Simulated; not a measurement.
All numbers below come from DFT PBE, scalar-relativistic, plane waves, PAW. Settings: cutoff 420 eV, Γ-centred meshes spaced at most about 0.3 Å⁻¹ (2π included), Gaussian smearing. No spin polarisation.

Temperature and zero-point effects are left out.

Two forms of SnS₂ were relaxed alike.

A.

Space group Fd-3m:1 (No. 227). a = 10.550 Å, b = 10.550 Å, c = 10.550 Å, α = 90.00°, β = 90.00°, γ = 90.00°
```
atom  site  symmetry       x       y       z
  Sn   16c      .-3m  0.6250  0.8750  0.3750
   S   32e       .3m  0.8784  0.1216  0.1216
```

B.

Space group P-4m2 (No. 115). a = 3.787 Å, b = 3.787 Å, c = 6.770 Å, α = 90.00°, β = 90.00°, γ = 90.00°
| atom | site | symmetry | x | y | z |
| --- | --- | --- | --- | --- | --- |
| Sn | 1a | -4m2 | 0.0000 | 0.0000 | 0.0000 |
| S | 2g | 2mm. | 0.0000 | 0.5000 | 0.2272 |

Question: Which form is favoured at zero pressure, and by what margin per atom?

Answer: A is lower, by 73 meV/atom. A has space group Fd-3m (No. 227), 24.5 Å³/atom and a gap of 1.20 eV on its mesh; B has space group P-4m2 (No. 115), 32.4 Å³/atom and a gap of 1.13 eV. Counting S atoms around Sn (those within 1.25 times the shortest such distance or 1.15 times the sum of covalent radii, 1.27 where that leaves under three), A has Sn 6 and B has Sn 4. Origin: A, reached from a Materials Project cell; B, invented. Shaken at random and relaxed again, B came back. The lowest form computed isn't among them: it has the cadmium iodide type, space group P-3m1 (No. 164), 27.5 Å³/atom, is reached from a measured cell (COD) and lies 10 meV/atom below the best shown. Checks on B: phonons real on a 2×2×1 q mesh, imaginary between its points (to 27i cm⁻¹, which can come from the interpolation).

Weakly bound directions are ill-defined at this level, which has no dispersion term (P-4m2), and this can change margins and order among such cells. Kohn–Sham gaps at this level usually fall short of measured ones. Cells without such a test can be saddle points. Some types were kept out of the candidates beforehand, so the set may lack a known form.
